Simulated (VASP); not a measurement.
# ZrO2 (Fm-3m) in VASP: notebook

One crystal, ZrO2, is run at these levels: PBE; tasks: single point.

All numbers are computed with VASP 6.6.1; they aren't measurements. Logs are shortened: lines on timing, memory, paths and dates and some standing lists are left out, and cuts for length are marked.

### Step 1. The crystal as given

It takes space group Fm-3m (No. 225, cubic). The conventional cell has a = 5.090 Å, b = 5.090 Å, c = 5.090 Å, α = 90.00°, β = 90.00°, γ = 90.00°. Zr (site symmetry m-3m) has 8 O at 2.20 Å as nearest neighbours. Around O (site symmetry -43m) lie 4 Zr at 2.20 Å.

Measurements of this composition are mostly on another form, of space group No. 14.

### Step 2. Single point, PBE

INCAR reads:

```
SYSTEM = ZrO2
PREC = Accurate
ENCUT = 500
EDIFF = 1E-6
ISMEAR = 0
SIGMA = 0.02
LREAL = .FALSE.
LASPH = .TRUE.
NELM = 100
ALGO = Normal
ISIF = 2
LWAVE = .FALSE.
LCHARG = .FALSE.
GGA = PE
NBANDS = 19
```

KPOINTS reads:

```
Automatic mesh
0
G
  4 4 4
  0 0 0
```

POSCAR reads:

```
ZrO2
1.0
    0.0000000000      2.5450727058      2.5450727058
    2.5450727058      0.0000000000      2.5450727058
    2.5450727058      2.5450727058      0.0000000000
Zr O
1 2
Direct
    0.0000000000      0.0000000000      0.0000000000
    0.7500000000      0.7500000000      0.7500000000
    0.2500000000      0.2500000000      0.2500000000
```

Potentials or basis: VASP PAW PBE potentials, release 64 (Zr_sv_GW, O_GW).

On the command line:

```console
cat potpaw_PBE.64/Zr_sv_GW/POTCAR potpaw_PBE.64/O_GW/POTCAR > POTCAR
mpirun -np 1 vasp_std > vasp.out
```

OUTCAR:

```text
SYSTEM = ZrO2
   PREC = Accurate
   ENCUT = 500
   EDIFF = 1E-6
   ISMEAR = 0
   LREAL = .FALSE.
   LASPH = .TRUE.
   NELM = 100
   ISIF = 2
   GGA = PE

 ion  position               nearest neighbor table
   1  0.000  0.000  0.000-   2 2.20   2 2.20   2 2.20   2 2.20   3 2.20   3 2.20   3 2.20   3 2.20

   2  0.750  0.750  0.750-   1 2.20   1 2.20   1 2.20   1 2.20
   3  0.250  0.250  0.250-   1 2.20   1 2.20   1 2.20   1 2.20

  LATTYP: Found a face centered cubic cell.
 ALAT       =     5.0901454116

  Lattice vectors:

 A1 = (   0.0000000000,   2.5450727058,   2.5450727058)
 A2 = (   2.5450727058,   0.0000000000,   2.5450727058)
 A3 = (   2.5450727058,   2.5450727058,   0.0000000000)

Analysis of symmetry for initial positions (statically):
=====================================================================
 Subroutine PRICEL returns:
 Original cell was already a primitive cell.

 Routine SETGRP: Setting up the symmetry group for a
 face centered cubic supercell.

 Subroutine GETGRP returns: Found 48 space group operations
 (whereof 48 operations were pure point group operations)
 out of a pool of 48 trial point group operations.

The static configuration has the point symmetry O_h .

Analysis of symmetry for dynamics (positions and initial velocities):
=====================================================================
 Subroutine PRICEL returns:
 Original cell was already a primitive cell.

 Routine SETGRP: Setting up the symmetry group for a
 face centered cubic supercell.

 Subroutine GETGRP returns: Found 48 space group operations
 (whereof 48 operations were pure point group operations)
 out of a pool of 48 trial point group operations.

The dynamic configuration has the point symmetry O_h .

 Subroutine INISYM returns: Found 48 space group operations
 (whereof 48 operations are pure point group operations),
 and found     1 'primitive' translations

----------------------------------------------------------------------------------------

                                     Primitive cell

  volume of cell :      32.9709

  direct lattice vectors                    reciprocal lattice vectors
     0.000000000  2.545072706  2.545072706    -0.196458042  0.196458042  0.196458042
     2.545072706  0.000000000  2.545072706     0.196458042 -0.196458042  0.196458042
     2.545072706  2.545072706  0.000000000     0.196458042  0.196458042 -0.196458042

  length of vectors
     3.599276338  3.599276338  3.599276338     0.340275310  0.340275310  0.340275310

  position of ions in fractional coordinates (direct lattice)
     0.000000000  0.000000000  0.000000000
     0.750000000  0.750000000  0.750000000
     0.250000000  0.250000000  0.250000000

  ion indices of the primitive-cell ions
   primitive index   ion index
                 1           1
                 2           2
                 3           3

----------------------------------------------------------------------------------------

 KPOINTS: Automatic mesh

Automatic generation of k-mesh.
 Grid dimensions read from file:
 generate k-points for:    4    4    4

 Generating k-lattice:

  Cartesian coordinates                     Fractional coordinates (reciprocal lattice)
    -0.049114510  0.049114510  0.049114510     0.250000000  0.000000000  0.000000000
     0.049114510 -0.049114510  0.049114510     0.000000000  0.250000000  0.000000000
     0.049114510  0.049114510 -0.049114510     0.000000000  0.000000000  0.250000000

  Length of vectors
     0.085068827  0.085068827  0.085068827

  Shift w.r.t. Gamma in fractional coordinates (k-lattice)
     0.000000000  0.000000000  0.000000000

 Subroutine IBZKPT returns following result:
 ===========================================

 Found      8 irreducible k-points:

 Following reciprocal coordinates:
            Coordinates               Weight
  0.000000  0.000000  0.000000      1.000000
  0.250000  0.000000  0.000000      8.000000
  0.500000  0.000000  0.000000      4.000000
  0.250000  0.250000  0.000000      6.000000
  0.500000  0.250000  0.000000     24.000000
 -0.250000  0.250000  0.000000     12.000000
  0.500000  0.500000  0.000000      3.000000
 -0.250000  0.500000  0.250000      6.000000
   k-points           NKPTS =      8   k-points in BZ     NKDIM =      8   number of bands    NBANDS=     19
   number of dos      NEDOS =    301   number of ions     NIONS =      3
   total plane-waves  NPLWV =  21952
   dimension x,y,z NGX =    28 NGY =   28 NGZ =   28
   dimension x,y,z NGXF=    56 NGYF=   56 NGZF=   56
   ions per type =               1   2
   NGX,Y,Z   is equivalent  to a cutoff of  12.93, 12.93, 12.93 a.u.
   NGXF,Y,Z  is equivalent  to a cutoff of  25.87, 25.87, 25.87 a.u.
 SYSTEM =  ZrO2
   PREC   = accura    normal or accurate (medium, high low for compatibility)
   ISTART =      0    job   : 0-new  1-cont  2-samecut
   ICHARG =      2    charge: 1-file 2-atom 10-const
   ISPIN  =      1    spin polarized calculation?
   LNONCOLLINEAR =      F non collinear calculations
   LSORBIT =      F    spin-orbit coupling
   LASPH  =      T    aspherical Exc in radial PAW
   ENCUT  =  500.0 eV  36.75 Ry    6.06 a.u.   6.56  6.56  6.56*2*pi/ulx,y,z
   NELM   =    100;   NELMIN=  2; NELMDL= -5     # of ELM steps
   EDIFF  = 0.1E-05   stopping-criterion for ELM
   LREAL  =      F    real-space projection
   EDIFFG = 0.1E-04   stopping-criterion for IOM
   NSW    =      0    number of steps for IOM
   IBRION =     -1    ionic relax: 0-MD 1-quasi-New 2-CG
   NFREE  =      0    steps in history (QN), initial steepest desc. (CG)
   ISIF   =      2    stress and relaxation
   ISYM   =      2    0-nonsym 1-usesym 2-fastsym
   POTIM  = 0.5000    time-step for ionic-motion
   TEBEG  =    0.0;   TEEND  =   0.0 temperature during run
   PSTRESS=    0.0 pullay stress
   NELECT =      24.0000    total number of electrons
   NUPDOWN=      -1.0000    fix difference up-down
   EMIN   =  10.00;   EMAX   =-10.00  energy-range for DOS
   EFERMI =   0.00;   METHOD = LEGACY
   ISMEAR =     0;   SIGMA  =   0.02  broadening in eV -4-tet -1-fermi 0-gaus
   EFERMI_NEDOS =   21; number of points for ismear=-14 and -15
   IALGO  =     38    algorithm
   IMIX   =      4    mixing-type and parameters
     AMIX     =   0.40;   BMIX     =  1.00
     AMIX_MAG =   1.60;   BMIX_MAG =  1.00
  volume/ion in A,a.u.               =      10.99        74.17
  Fermi-wavevector in a.u.,A,eV,Ry     =   1.472657  2.782919 29.507224  2.168720
  Thomas-Fermi vector in A             =   2.587645
   LORBIT       =      0    0 simple, 1 ext, 2 COOP (PROOUT), +10 PAW based schemes
   GGA     = PE    functional components
   LHFCALC =     F    Hartree Fock is set to
   AEXX    =    0.0000 exact exchange contribution
   IVDW    =     0    specifies the selected vdW correction
   LEPSILON=     F    determine dielectric tensor
   LRPA    =     F    only Hartree local field effects (RPA)
 non-spin polarized calculation
 Gauss-broadening in eV      SIGMA  =   0.02
  energy-cutoff  :      500.00
  volume of cell :       32.97
 maximum number of plane-waves:       869
 NGX is ok and might be reduce to    28
   NGX = 13   NGY = 13   NGZ = 13

 number of electron      23.9999992 magnetization

 Free energy of the ion-electron system (eV)
  ---------------------------------------------------
  ext. energy  EPLUGINS =         0.00000000
  ---------------------------------------------------
  free energy    TOTEN  =       -30.36026863 eV

  energy without entropy =      -30.36026863  energy(sigma->0) =      -30.36026863

 E-fermi :   7.3579     XC(G=0): -11.7841

 val. band max:        7.1252464425   @ k =   0.5000   0.5000   0.0000
 cond. band min:      10.4859874938   @ k =   0.0000   0.0000   0.0000
 fundamental gap:      3.3607410514
 Fermi energy:         7.3578776698

 k-point     1 :       0.0000    0.0000    0.0000
  band No.  band energies     occupation
      1     -40.9508      2.00000
      2     -18.7771      2.00000
      3     -18.7771      2.00000
      4     -18.7771      2.00000
      5     -11.0771      2.00000
      6      -8.5197      2.00000
[... 11 lines left out ...]
     18      16.4957      0.00000
     19      21.5103      0.00000

 k-point     2 :       0.2500    0.0000    0.0000
  band No.  band energies     occupation
      1     -40.9267      2.00000
      2     -19.1391      2.00000
      3     -18.8120      2.00000
      4     -18.8120      2.00000
      5     -10.3929      2.00000
      6      -8.9533      2.00000
[... 11 lines left out ...]
     18      16.2166      0.00000
     19      20.4794      0.00000

 k-point     3 :       0.5000    0.0000    0.0000
  band No.  band energies     occupation
      1     -40.9032      2.00000
      2     -19.4593      2.00000
      3     -18.8469      2.00000
      4     -18.8469      2.00000
      5     -10.1154      2.00000
      6      -8.8732      2.00000
[... 11 lines left out ...]
     18      16.1692      0.00000
     19      21.1192      0.00000

 k-point     4 :       0.2500    0.2500    0.0000
  band No.  band energies     occupation
      1     -40.9189      2.00000
      2     -19.1748      2.00000
      3     -18.8644      2.00000
      4     -18.8644      2.00000
      5     -10.0582      2.00000
      6      -9.1848      2.00000
[... 11 lines left out ...]
     18      15.7659      0.00000
     19      21.6312      0.00000

 k-point     5 :       0.5000    0.2500    0.0000
  band No.  band energies     occupation
      1     -40.8954      2.00000
      2     -19.3722      2.00000
      3     -19.0324      2.00000
      4     -18.8990      2.00000
      5      -9.6399      2.00000
      6      -9.1901      2.00000
[... 11 lines left out ...]
     18      18.0575      0.00000
     19      21.6832      0.00000

 k-point     6 :      -0.2500    0.2500    0.0000
  band No.  band energies     occupation
      1     -40.9033      2.00000
      2     -19.2705      2.00000
      3     -19.0589      2.00000
      4     -18.8472      2.00000
      5      -9.7186      2.00000
      6      -9.2545      2.00000
[... 11 lines left out ...]
     18      17.7728      0.00000
     19      21.4903      0.00000

 k-point     7 :       0.5000    0.5000    0.0000
  band No.  band energies     occupation
      1     -40.8881      2.00000
      2     -19.5144      2.00000
      3     -18.9510      2.00000
      4     -18.9510      2.00000
      5      -9.7297      2.00000
      6      -8.9582      2.00000
[... 11 lines left out ...]
     18      20.5912      0.00000
     19      20.7945      0.00000

 k-point     8 :      -0.2500    0.5000    0.2500
  band No.  band energies     occupation
      1     -40.8880      2.00000
      2     -19.2448      2.00000
      3     -19.2448      2.00000
      4     -18.9550      2.00000
      5      -9.3278      2.00000
      6      -9.3278      2.00000
[... 11 lines left out ...]
     18      19.4613      0.00000
     19      23.1262      0.00000

------------------------ aborting loop because EDIFF is reached ----------------------------------------

  FORCE on cell =-STRESS in cart. coord.  units (eV):
  Direction    XX          YY          ZZ          XY          YZ          ZX
  --------------------------------------------------------------------------------------
  -------------------------------------------------------------------------------------
  Total        0.5316799      0.5316799      0.5316799      0.0000000      0.0000000     -0.0000000
  in kB       25.8362956     25.8362956     25.8362956      0.0000000      0.0000000     -0.0000000
  external PRESSURE =      25.8362956 kB  Pullay stress =       0.0000000 kB

 VOLUME and BASIS-vectors are now :
 -----------------------------------------------------------------------------
  energy-cutoff  :      500.00
  volume of cell :       32.97
      direct lattice vectors                 reciprocal lattice vectors
     0.000000000  2.545072706  2.545072706    -0.196458042  0.196458042  0.196458042
     2.545072706  0.000000000  2.545072706     0.196458042 -0.196458042  0.196458042
     2.545072706  2.545072706  0.000000000     0.196458042  0.196458042 -0.196458042

 POSITION                                       TOTAL-FORCE (eV/Angst)
 -----------------------------------------------------------------------------------
      0.00000      0.00000      0.00000         0.000000     -0.000000      0.000000
      3.81761      3.81761      3.81761         0.000000      0.000000      0.000000
      1.27254      1.27254      1.27254        -0.000000     -0.000000     -0.000000
 -----------------------------------------------------------------------------------
    total drift:                                0.000000      0.000000      0.000000

  FREE ENERGIE OF THE ION-ELECTRON SYSTEM (eV)
  ---------------------------------------------------
  free  energy   TOTEN  =       -30.3602686298 eV

  energy  without entropy=      -30.3602686298  energy(sigma->0) =      -30.36026863
```

Run time: 18 s. Hardware: 1 thread of Intel Xeon Platinum 8559C (Emerald Rapids), shared host; peak memory 0.15 GiB.

What came out:

```yaml
Free_energy: -30.3603 eV
Pressure: 2.6 GPa
Band_gap_on_the_k_mesh: 3.36 eV, indirect (least direct gap 3.80 eV)
```

Caveat: the k mesh is coarse (spacing up to 0.53 Å⁻¹), so the values aren't converged; the cutoff is under 1.25 times the usual one of these potentials, so pressure, stress and relaxed cells hold a basis-set (Pulay) error.

### Step 3. Single point, PBE

INCAR reads:

```
SYSTEM = ZrO2
PREC     = Accurate       ! precision mode
ENCUT    = 450            ! plane-wave cutoff, eV
EDIFF    = 1E-6           ! SCF threshold, eV
ISMEAR   = 0              ! smearing method
SIGMA    = 0.02           ! smearing width, eV
LREAL    = .FALSE.        ! projectors in reciprocal space
LASPH    = .TRUE.         ! aspherical terms in the spheres
NELM     = 80             ! most SCF steps
ALGO     = Normal         ! electronic algorithm
ISIF     = 2              ! what is computed and relaxed
LWAVE    = .FALSE.        ! write WAVECAR
LCHARG   = .FALSE.        ! write CHGCAR
GGA      = PE             ! functional
NBANDS   = 19             ! bands
```

KPOINTS reads:

```
regular mesh
0
G
  4 4 4
  0 0 0
```

POSCAR is that of step 2.

Potentials or basis: VASP PAW PBE potentials, release 64 (Zr_sv_GW, O_GW).

On the command line:

```console
cat potpaw_PBE.64/Zr_sv_GW/POTCAR potpaw_PBE.64/O_GW/POTCAR > POTCAR
mpirun -np 1 vasp_std > vasp.out
```

OUTCAR:

```text
SYSTEM = ZrO2
   PREC = Accurate
   ENCUT = 450
   EDIFF = 1E-6
   ISMEAR = 0
   LREAL = .FALSE.
   LASPH = .TRUE.
   NELM = 80
   ISIF = 2
   GGA = PE

 ion  position               nearest neighbor table
   1  0.000  0.000  0.000-   2 2.20   2 2.20   2 2.20   2 2.20   3 2.20   3 2.20   3 2.20   3 2.20

   2  0.750  0.750  0.750-   1 2.20   1 2.20   1 2.20   1 2.20
   3  0.250  0.250  0.250-   1 2.20   1 2.20   1 2.20   1 2.20

  LATTYP: Found a face centered cubic cell.
 ALAT       =     5.0901454116

[... 351 lines left out ...]

  FORCE on cell =-STRESS in cart. coord.  units (eV):
  Direction    XX          YY          ZZ          XY          YZ          ZX
  --------------------------------------------------------------------------------------
  -------------------------------------------------------------------------------------
  Total        0.1139229      0.1139229      0.1139229     -0.0000000     -0.0000000     -0.0000000
  in kB        5.5359365      5.5359365      5.5359365     -0.0000000     -0.0000000     -0.0000000
  external PRESSURE =       5.5359365 kB  Pullay stress =       0.0000000 kB

 VOLUME and BASIS-vectors are now :
 -----------------------------------------------------------------------------
  energy-cutoff  :      450.00
  volume of cell :       32.97
      direct lattice vectors                 reciprocal lattice vectors
     0.000000000  2.545072706  2.545072706    -0.196458042  0.196458042  0.196458042
     2.545072706  0.000000000  2.545072706     0.196458042 -0.196458042  0.196458042
     2.545072706  2.545072706  0.000000000     0.196458042  0.196458042 -0.196458042

 POSITION                                       TOTAL-FORCE (eV/Angst)
 -----------------------------------------------------------------------------------
      0.00000      0.00000      0.00000         0.000000      0.000000      0.000000
      3.81761      3.81761      3.81761         0.000000      0.000000      0.000000
      1.27254      1.27254      1.27254        -0.000000     -0.000000     -0.000000
 -----------------------------------------------------------------------------------
    total drift:                                0.000000      0.000000      0.000000

  FREE ENERGIE OF THE ION-ELECTRON SYSTEM (eV)
  ---------------------------------------------------
  free  energy   TOTEN  =       -30.3502072820 eV

  energy  without entropy=      -30.3502072820  energy(sigma->0) =      -30.35020728
```

OSZICAR:

```text
N       E                     dE             d eps       ncg     rms          rms(c)
DAV:   1     0.224748991395E+03    0.22475E+03   -0.12734E+04   304   0.119E+03
DAV:   2    -0.244556152535E+02   -0.24920E+03   -0.23954E+03   403   0.492E+02
DAV:   3    -0.381659768609E+02   -0.13710E+02   -0.13637E+02   413   0.111E+02
DAV:   4    -0.383792389854E+02   -0.21326E+00   -0.21311E+00   418   0.156E+01
DAV:   5    -0.383844524447E+02   -0.52135E-02   -0.52132E-02   423   0.233E+00    0.149E+01
DAV:   6    -0.304897653412E+02    0.78947E+01   -0.26507E+01   455   0.585E+01    0.486E+00
DAV:   7    -0.304206321097E+02    0.69133E-01   -0.17720E+00   348   0.132E+01    0.299E+00
DAV:   8    -0.303579506341E+02    0.62681E-01   -0.36282E-01   398   0.787E+00    0.719E-01
DAV:   9    -0.303520230735E+02    0.59276E-02   -0.82499E-02   455   0.272E+00    0.389E-01
DAV:  10    -0.303524893137E+02   -0.46624E-03   -0.34238E-02   431   0.205E+00    0.247E-01
DAV:  11    -0.303503135997E+02    0.21757E-02   -0.43455E-03   409   0.665E-01    0.830E-02
DAV:  12    -0.303502366441E+02    0.76956E-04   -0.16034E-03   455   0.346E-01    0.321E-02
DAV:  13    -0.303502072784E+02    0.29366E-04   -0.10877E-04   407   0.111E-01    0.106E-02
DAV:  14    -0.303502072820E+02   -0.35816E-08   -0.67782E-06   405   0.230E-02
   1 F= -.30350207E+02 E0= -.30350207E+02  d E =-.280338E-45
```

Run time: 12 s. Hardware: 1 thread of Intel Xeon Platinum 8488C (Sapphire Rapids), shared host; peak memory 0.16 GiB.

What came out:

| Item | Value |
| --- | --- |
| Free energy | -30.3502 eV |
| Band gap on the k mesh | 3.36 eV, indirect (least direct gap 3.80 eV) |

Levels at points of the mesh, in eV from the valence-band top:
```tsv
k point	band 10	band 11	band 12	band 13	band 14	band 15
(0.00, 0.00, 0.00)	-0.53	-0.53	-0.53	3.36	3.36	6.58
(0.50, 0.00, 0.00)	-2.47	-1.64	-1.64	4.00	4.00	6.09
(0.50, 0.50, 0.00)	-1.51	-1.51	0.00	3.80	4.74	5.83
```

Caveat: the k mesh is coarse (spacing up to 0.53 Å⁻¹), so the values aren't converged; the cutoff is under 1.25 times the usual one of these potentials, so pressure, stress and relaxed cells hold a basis-set (Pulay) error.

### Step 4. The reference run

An earlier run on the cell as given: functional PBE; potentials or basis VASP PAW PBE potentials, release 64 (Zr_sv, O); cutoff 520 eV; k mesh 9 × 9 × 9; occupations fermi-dirac, width 0.05 eV; no spin polarisation.

- Pressure: 4.0 GPa
- Band gap on the k mesh: 3.40 eV, indirect (least direct gap 3.88 eV)

### Step 5. The runs side by side

| potentials or basis | k mesh | cutoff (eV) | smearing | mesh quality | gap on the mesh (eV) | pressure (GPa) |
| --- | --- | --- | --- | --- | --- | --- |
| VASP PAW PBE potentials, release 64 (Zr_sv_GW, O_GW) | 4 × 4 × 4 | 500 | gaussian 0.02 eV | coarse | 3.36 | 2.6 |
| VASP PAW PBE potentials, release 64 (Zr_sv_GW, O_GW) | 4 × 4 × 4 | 450 | gaussian 0.02 eV | coarse | 3.36 | - |
| VASP PAW PBE potentials, release 64 (Zr_sv, O) | 9 × 9 × 9 | 520 | fermi-dirac 0.05 eV | not flagged | 3.40 | 4.0 |

Alike in all rows: task single point; level PBE; no spin polarisation; cell as given.

Caveats: some runs use coarse meshes; the cutoff is under 1.25 times the usual one of these potentials, so pressure, stress and relaxed cells hold a basis-set (Pulay) error (some runs); an odd mesh through Γ misses points on the zone boundary, where band edges often lie (some runs).

Absolute energies hang on the potentials; compare differences alone.
